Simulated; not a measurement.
CaC2 (Immm) from a database structure, relaxed with r2SCAN, was run in a plane-wave code under altered settings. All numbers are computed, without spin polarisation but where a row says otherwise.

```
Ca C
1.0
     3.77735    0.04316   -0.11063
     1.84188    3.63022   -0.14824
     0.20608    0.83693    7.16805
Ca C
2 4
Direct
  0.25002 0.00000 0.75001
  0.74998 0.00000 0.24999
  0.06464 0.37186 0.06412
  0.93536 0.62814 0.93588
  0.43528 0.62816 0.43589
  0.56472 0.37184 0.56411
```

The base run's other keys:
```yaml
kpoints:
  mp_grid: { grid: [6, 6, 4] }
hamiltonian:
  xc: pbesol
scf:
  occupations: { method: fixed }
  n_extra_bands: 5
```

It takes 6 iterations with 1909 plane waves at 420 eV and 76 k points, and leaves a mean stress of -0.90 GPa. The gap over this mesh is 2.329 eV. It ran on 4 threads of Arm Neoverse V1, with other jobs on the host.

Outcomes, with energy and stress as changes against the base:
```
                                 setting            outcome  ΔF (meV/atom)  Δ mean stress (GPa)  gap on the mesh (eV)  iterations  wall time
scf.occupations: methfessel_paxton 0.001          converged            0.0                 0.00                 2.329           6      2.9 s
      scf.occupations: fermi_dirac 0.001          converged            0.0                 0.00                 2.329           6      2.9 s
                      basis.ecutwfc: 300  converged, warned           +100                +0.25                 2.319           6      1.8 s
         kpoints.mp_grid.grid: [3, 3, 3]          converged           +2.9                +0.06                 2.354           6     0.78 s
           scf.occupations: gaussian 0.5          converged            0.0                 0.00                 2.329           6      2.8 s
             scf.occupations: cold 0.001          converged            0.0                 0.00                 2.329           6      2.9 s
                   scf.n_extra_bands: 24          converged            0.0                 0.00                 2.329           6        4 s
                          accuracy: high          converged            0.0                 0.00                 2.329           8      3.4 s
                      scf.mixing.ndim: 1          converged            0.0                 0.00                 2.329          18      4.3 s
              scf.occupations: cold 0.05          converged            0.0                 0.00                 2.329           6      2.9 s
magnetization.initial_magnetization: 2.0            refused              –                    –                     –           –     0.09 s
  scf.occupations: methfessel_paxton 1.5          converged            +57                -0.57                 2.363           6        3 s
```
A dash marks a value that wasn't obtained or can't be compared. Stress is positive in compression. The base took 2.8 s.

- basis.ecutwfc: 300. 1179 plane waves in place of 1909. The free energy moves by +100 meV an atom, the mean stress by +0.25 GPa and the gap on the mesh by -0.010 eV (to 2.319). The basis is too small: these are errors of the cutoff. Warned: cutoff below recommended.
- kpoints.mp_grid.grid: [3, 3, 3]. The free energy moves by +2.9 meV an atom, the mean stress by +0.06 GPa and the gap on the mesh by +0.025 eV (to 2.354). The mesh is too coarse.
- magnetization.initial_magnetization: 2.0. It is rejected at once. Error: inconsistent input (scf.occupations.method, magnetization): a σ = 0 step fill (method: fixed, or a smearing width below the step floor) with no hard lock on the total moment puts the same N_el/2 bands in each spin channel, which gives a total moment of zero, but the starting moments sum to +2.0000 μB […]
- scf.occupations: methfessel_paxton 1.5. The free energy moves by +57 meV an atom, the mean stress by -0.57 GPa and the gap on the mesh by +0.034 eV (to 2.363). The term −TS is +112 meV an atom, of a sign that arises since this scheme's broadening is partly negative. A width of 1.5 eV moves electrons across a gap of 2.33 eV: this is no longer the ground state.

Within 1 meV an atom, 0.1 GPa and 0.005 eV of the base stay: scf.occupations: methfessel_paxton 0.001; scf.occupations: fermi_dirac 0.001; scf.occupations: gaussian 0.5; scf.occupations: cold 0.001; scf.n_extra_bands: 24; accuracy: high; scf.mixing.ndim: 1; scf.occupations: cold 0.05.
